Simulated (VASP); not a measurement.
A run of VASP 6.6.1:

INCAR

```
  ALGO = Fast
  EDIFF = 1E-6
  ENCUT = 520
  GGA = PE
  ISIF = 2
  ISMEAR = -1
  LASPH = T
  LCHARG = F
  LREAL = Auto
  LWAVE = F
  NBANDS = 84
  NELM = 100
  PREC = Accurate
  SIGMA = 0.02
```

The input KPOINTS:

```
k-points
0
Gamma
  4 4 2
```

POSCAR

```
Al5HO8
1.0
    5.6153273728      0.0000000000      0.0000000000
   -2.8076636864      4.8630161554      0.0000000000
    0.0000000000      0.0000000000      8.8241000000
Al H O
10 2 16
Direct
    0.3314962286      0.1657481143      0.1420502164
    0.6685037714      0.8342518857      0.6420502164
    0.8342518857      0.1657481143      0.1420502164
    0.1657481143      0.8342518857      0.6420502164
    0.3333333333      0.6666666667      0.3484220474
    0.6666666667      0.3333333333      0.8484220474
    0.6666666667      0.3333333333      0.4605563698
    0.3333333333      0.6666666667      0.9605563698
    0.8342518857      0.6685037714      0.1420502164
    0.1657481143      0.3314962286      0.6420502164
    0.0000000000      0.0000000000      0.9105991218
    0.0000000000      0.0000000000      0.4105991218
    0.1658135068      0.8341864932      0.2449903127
    0.8341864932      0.1658135068      0.7449903127
    0.6683729864      0.8341864932      0.2449903127
    0.3316270136      0.1658135068      0.7449903127
    0.0290731946      0.5145365973      0.5064511205
    0.9709268054      0.4854634027      0.0064511205
    0.4854634027      0.5145365973      0.5064511205
    0.5145365973      0.4854634027      0.0064511205
    0.0000000000      0.0000000000      0.5225936397
    0.0000000000      0.0000000000      0.0225936397
    0.6666666667      0.3333333333      0.2534338721
    0.3333333333      0.6666666667      0.7534338721
    0.1658135068      0.3316270136      0.2449903127
    0.8341864932      0.6683729864      0.7449903127
    0.5145365973      0.0290731946      0.0064511205
    0.4854634027      0.9709268054      0.5064511205
```

Potentials or basis: VASP PAW PBE potentials, release 64 (Al, H, O).

Launch:

```console
$ cat potpaw_PBE.64/Al/POTCAR potpaw_PBE.64/H/POTCAR potpaw_PBE.64/O/POTCAR > POTCAR
$ mpirun -np 1 vasp_std > vasp.out
```

Hardware: 1 thread of Intel(R) Xeon(R) 6975P-C (Granite Rapids), with other jobs on the host.

Task: How long does it take, and how much memory?

Result: Wall time 2 min on 1 thread of Intel(R) Xeon(R) 6975P-C (Granite Rapids) (shared host), peak memory 0.4 GiB. Counts: scf iterations 17, k points 8.
